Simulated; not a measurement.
# YbS: the effect of functional

YbS:

```xyz
2
Lattice="0.0000 2.8194 2.8194 2.8194 0.0000 2.8194 2.8194 2.8194 0.0000" Properties=species:S:1:pos:R:3 pbc="T T T"
Yb    2.8194    2.8194    2.8194
S     0.0000    0.0000    0.0000
```

The cell isn't the ideal one: volume scaled by 0.98.

Alike in all runs:

| Quantity | Value |
| --- | --- |
| Program | unnamed code |
| Task | single point |
| Potentials or basis | all-electron LAPW, scalar-relativistic |
| Cutoff | 233 eV (chosen from the basis error) |
| Basis error allowed | 0.001 eV/atom |
| k mesh | 8 × 8 × 8 |
| Occupations | fermi-dirac, width 0.05 eV |
| Spin | collinear spin, ferromagnetic start |
| Starting moments | [1.0, 0.0] μB |

```tsv
functional	pressure (GPa)
LDA	-7.8
PBEsol	-5.4
r2SCAN	?
```

Problem. What does the run with functional r2SCAN give?

Solution. Pressure -2.6 GPa.

Caveats: an open f shell can end in a state above the lowest; the starting moments weren't kept.

Runs at the PBE level aren't shown here.

Wall times with 2 atoms in the input: LDA single point, 20 s; PBEsol single point, 20 s; r2SCAN single point, 28 s. They ran on 2 threads of Intel Xeon Platinum 8375C (Ice Lake). The times give a sense of scale, and aren't a controlled comparison. The hosts were shared, and the program was a development build.
